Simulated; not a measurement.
# NMR crystallography of V2O5: given against relaxed positions

Start: an entry of the Crystallography Open Database (COD).

Space group Pmmn:1 (No. 59); a = 3.5710, b = 11.5440, c = 4.3830 Å.

| site | Wyckoff | site symmetry | x | y | z |
| --- | --- | --- | --- | --- | --- |
| V | 4e | m.. | 0.0000 | 0.3512 | 0.8914 |
| O5 | 4e | m.. | 0.0000 | 0.1809 | 0.0028 |
| O9 | 4e | m.. | 0.0000 | 0.3545 | 0.5303 |
| O13 | 2b | mm2 | 0.0000 | 0.5000 | 0.9992 |

One atom of each set is listed.

All values are calculated (DFT, PBE, plane waves and PAW (field gradients read without the response of the frozen cores, which leaves them typically 4 to 6 % off), scalar-relativistic, 420 eV cutoff, Γ-centred 6×2×5 k-points, Fermi–Dirac smearing 0.02 eV), not measured.

The largest force at the start is 0.15 eV/Å. Relaxing the ions at fixed cell moves them by 0.018 Å at most (atom 11, O) and 0.015 Å rms. End positions:

V (0.0000, 0.3516, 0.8877)
O5 (0.0000, 0.1811, 0.0057)
O9 (0.0000, 0.3551, 0.5264)
O13 (0.0000, 0.5000, 0.9982)

```csv
site,moved (Å),first shell before,first shell after,V_zz before (10²¹ V/m²),η before
V,0.017,5 O at 1.58–2.03 Å,5 O at 1.58–2.04 Å,-0.70,0.33
O5,0.013,3 V at 1.88–2.03 Å,3 V at 1.88–2.04 Å,-5.30,0.70
O9,0.018,1 V at 1.58 Å,1 V at 1.58 Å,-1.14,0.75
O13,0.005,"2 V at 1.78 Å, angle 149°","2 V at 1.78 Å, angle 148°",-6.25,0.01
```

(1) How do the gradients change?

Answers

(1) 

| site | V_zz after | η after | change of V_zz |
| --- | --- | --- | --- |
| V | -0.79 | 0.40 | -0.09 |
| O5 | -5.26 | 0.71 | +0.04 |
| O9 | -1.16 | 0.71 | -0.02 |
| O13 | -6.15 | 0.03 | +0.10 |

The largest change of V_zz is on O13, from -6.25 to -6.15. In per cent, |V_zz| changes by +13 on V, -2 to +2 on O (all sites that start above 0.5).

Time and hardware: of two timed runs behind this (inputs of 14 atoms), the shorter needed 13 s of wall time and the longer 28 s, on one thread of AMD EPYC 9R14 (Zen 4). Launch command: `dft run input.yaml --threads 1 --pin off --max-ram 3072MiB --backend cpu --events-out ev --progress --plain --runs-dir out`. The hosts were shared, so the times are rough. The program was a development build.
